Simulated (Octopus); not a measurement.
# MgSe in Octopus: the effect of functional

MgSe:

```
CELL_PARAMETERS angstrom
0.00000 2.96893 2.96893
2.96893 0.00000 2.96893
2.96893 2.96893 0.00000
ATOMIC_POSITIONS crystal
Se 0.75000 0.75000 0.75000
Mg 0.00000 0.00000 0.00000
```

The cell comes from a database or a generator and needn't be the stable form of this composition.

Alike in all runs:

```yaml
Program: Octopus 16.4
Task: single point
Potentials_or_basis: pseudodojo_pbe (PseudoDojo 0.5, PBE)
Grid_spacing: 0.145 Å
k_mesh: 7 × 7 × 7
Occupations: fermi-dirac, width 0.05 eV
Spin: no spin polarisation
```

**Question.** One run gave: gap on the mesh 2.40 eV. Which functional did it use?
A. PW91
B. PBE
C. AM05
D. revPBE
E. LDA

**Answer.** E.

```csv
functional,gap on the mesh (eV)
PBE,2.65
LDA,2.40
PBEsol,2.51
RPBE,2.85
revPBE,2.80
BLYP,2.79
AM05,2.64
WC,2.51
PW91,2.65
```

Timing: 9 timed runs behind this (inputs of 2 atoms) took 2.1 to 2.6 min of wall time each (median 2.4 min), on one thread of Arm Neoverse V2. The hosts were shared with other jobs, which can slow a run.
